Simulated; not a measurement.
Take a crystal in which Br has been replaced by F on all its sites, with the cell rescaled by a rough guess (in some cases also distorted within its space group) and nothing relaxed:

```
CELL_PARAMETERS angstrom
3.01164 -2.01421 0.00000
3.01164 2.01421 0.00000
0.00000 0.00000 6.60701
ATOMIC_POSITIONS crystal
F 0.99556 0.00444 0.37429
F 0.00444 0.99556 0.87429
Cl 0.29057 0.70943 0.62571
Cl 0.70943 0.29057 0.12571
```

The calculation used an electronic-structure code, DFT PBEsol, scalar-relativistic, plane waves, PAW.

Plane waves to 420 eV, a k mesh through Γ of 8×8×4 on the computed 4-atom cell and Gaussian smearing (0.02 eV); no spin polarisation.

(1) Will this cell want to expand or contract, and how hard?

(2) Is it a metal on this mesh?

(3) What is its energy against the elements in their standard states?

The cell holds chains, and where no dispersion correction was added their binding is poorly described.

Results:

(1) The pressure is -1.8 GPa (positive in compression), so the cell would contract.

(2) No: the gap is 1.03 eV, the least direct gap 1.33 eV.

(3) -0.056 eV/atom at this unrelaxed geometry, with the elements in the same functional.

Run times: 3 timed runs behind this (inputs of 2 to 4 atoms) needed 0.98 to 4.8 s of wall time each, on 1 to 4 threads (processor not recorded). Among them: PBEsol single point, 4.8 s on one thread. The program was a development build.
